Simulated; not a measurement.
Response of Fe to small distortions

```
CELL_PARAMETERS angstrom
2.43416 0.00000 0.00000
-1.21708 2.10804 0.00000
0.00000 0.00000 3.84193
ATOMIC_POSITIONS crystal
Fe 0.33333 0.66667 0.25000
Fe 0.66667 0.33333 0.75000
```

Atom numbers follow the list: Fe1, Fe2.

The cell is the one relaxed in the Materials Project (mp-136), not relaxed further here; entries there can be hypothetical.

Spin polarisation is left out, and whether a magnetic state lies lower isn't shown here.

Computed with an electronic-structure code, DFT, PBE, all-electron PAW with datasets made for the crystal, scalar-relativistic.

Numerical set-up: a Γ-centred 17×17×10 k mesh, Fermi–Dirac smearing of 0.08 eV, cutoff 360 eV (chosen by the program for this cell), no spin polarisation.

The unchanged cell is at 10.81 GPa.

In a metal, stresses and small energies carry noise from the k mesh.

x, y and z are the Cartesian axes of the cell as listed; fractional coordinates follow a strain, and an engineering shear is twice the off-diagonal strain component.

Problem. One change gave: energy change +16 meV/atom; stress change (xx, yy, zz, yz, xz, xy) 0.54, 0.81, 0.91, -5.44, -5.44, -6.22 GPa, compression positive; change of the force on Fe2 (0.056, -0.001, -0.021) eV/Å. Which change was it?
A. equal xy, yz and zx engineering shear strains of -3 %
B. equal xy, yz and zx engineering shear strains of +2 %
C. equal xy, yz and zx engineering shear strains of -2 %
D. equal xy, yz and zx engineering shear strains of +3 %
E. equal xy, yz and zx engineering shear strains of +1 %
F. equal xy, yz and zx engineering shear strains of -1 %

Solution. D. For equal xy, yz and zx engineering shear strains of -2 %: energy change +8 meV/atom; stress change (xx, yy, zz, yz, xz, xy) 0.25, 0.37, 0.42, 3.74, 3.74, 4.26 GPa, compression positive; change of the force on Fe1 (0.072, 0.001, 0.010) eV/Å. For equal xy, yz and zx engineering shear strains of +1 %: energy change +2 meV/atom; stress change (xx, yy, zz, yz, xz, xy) 0.06, 0.09, 0.10, -1.85, -1.85, -2.10 GPa, compression positive; change of the force on Fe2 (0.025, 0.000, -0.002) eV/Å. For equal xy, yz and zx engineering shear strains of -3 %: energy change +17 meV/atom; stress change (xx, yy, zz, yz, xz, xy) 0.54, 0.84, 0.94, 5.61, 5.60, 6.39 GPa, compression positive; change of the force on Fe1 (0.118, 0.003, 0.023) eV/Å. For equal xy, yz and zx engineering shear strains of -1 %: energy change +2 meV/atom; stress change (xx, yy, zz, yz, xz, xy) 0.06, 0.09, 0.10, 1.87, 1.87, 2.12 GPa, compression positive; change of the force on Fe1 (0.032, 0.000, 0.002) eV/Å. For equal xy, yz and zx engineering shear strains of +2 %: energy change +7 meV/atom; stress change (xx, yy, zz, yz, xz, xy) 0.24, 0.36, 0.40, -3.67, -3.67, -4.18 GPa, compression positive; change of the force on Fe2 (0.044, -0.001, -0.009) eV/Å.

Cost: 7 timed runs behind this (inputs of 2 atoms) needed 40 s to 6.2 min of wall time each (median 2.4 min), on one thread of various Arm Neoverse and Intel Xeon processors. Launch command: `dft run input.yaml --threads 1 --pin off --max-ram 3072MiB --backend cpu --events-out ev --progress --plain --runs-dir out`. The hosts were shared with other jobs. The program was a development build.
